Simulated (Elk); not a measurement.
The system is Ba.

```xyz
1
Lattice="-2.5065 2.5065 2.5065 2.5065 -2.5065 2.5065 2.5065 2.5065 -2.5065" Properties=species:S:1:pos:R:3 pbc="T T T"
Ba    0.0000    0.0000    0.0000
```

Program: Elk 11.2.3 (patched build). Alike in all runs: task band structure; potentials or basis APW+lo; cell as given; k mesh 8 × 8 × 8; smearing fermi-dirac 0.05 eV; rgkmax 8. Hardware: 4 threads of Arm Neoverse V1, with other jobs on the host.

Question: Order these runs on this cell by their wall time, lowest first.
A. level PBEsol; spin SOC, no magnetisation; tasks [0, 21]; nempty 12; maxscl 120; spinorb yes
B. level PBEsol; spin off; tasks [0, 21, 33, 43, 53]; nempty 8; maxscl 120
C. level TB-mBJ; spin off; tasks [0, 21, 33, 43, 53]; nempty 8; maxscl 80
D. level TB-mBJ; spin SOC, no magnetisation; tasks [0, 21]; nempty 12; maxscl 80; spinorb yes; cmagz yes

Answer: B (13 s), A (27 s), C (85 s), D (240 s).

Caveats: this is a model potential without an energy functional, so only levels have meaning (some runs).
